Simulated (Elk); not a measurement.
Convergence of Te

```yaml
crystal:
  lattice:
    - [-2.95779, 3.87597, 1.53515]
    - [2.95779, -3.87597, 1.53515]
    - [2.95779, 3.87597, -1.53515]
  atoms:
    - { symbol: Te, position: [0.99907, 0.24907, 0.75000] }
    - { symbol: Te, position: [0.00093, 0.75093, 0.25000] }
```

Atom numbers follow the list: Te1, Te2.

The cell is the one relaxed in the Materials Project (mp-9924), not relaxed further here; entries there can be hypothetical.

Spin–orbit coupling is left out, though it moves levels of the heavy atoms by tenths of an eV or more.

Sphere radii of the base run: Te 2.58 bohr.

Computed with DFT, PBE, all-electron APW+lo, Dirac cores, scalar-relativistic bands (Elk 11.2.3 with local patches).

Settings: a Γ-centred 11×11×11 k mesh, Fermi–Dirac smearing of 0.0816 eV, R·Kmax = 8 on the mean sphere radius, lmax = 10, no spin polarisation; no run of a second program bears this one out, and levels, gaps and moments can depend on Elk's basis and start. One setting is then changed at a time.

```tsv
basis extension	free energy less the base's (meV/atom)	Vzz Te1 (10²¹ V/m²)	Te1 1s below the Fermi level (eV)	charge in the sphere of Te1 (e)	loops	basis size at Γ
as above (base)	0.0	-43.09	31602.46	49.785	17	271
conduction local orbitals added	-3.3	-43.57	31602.44	49.785	17	399
linearisation energies follow the Fermi level	-1.3	-42.59	31602.46	49.785	17	271
```

Cost: 3 timed runs behind this (inputs of 2 atoms) needed 3.7 to 5.5 min of wall time each, on one thread of Arm Neoverse N1 (where recorded). Launch command of the longest: `OMP_NUM_THREADS=1 elk`. Some hosts were shared with other jobs.
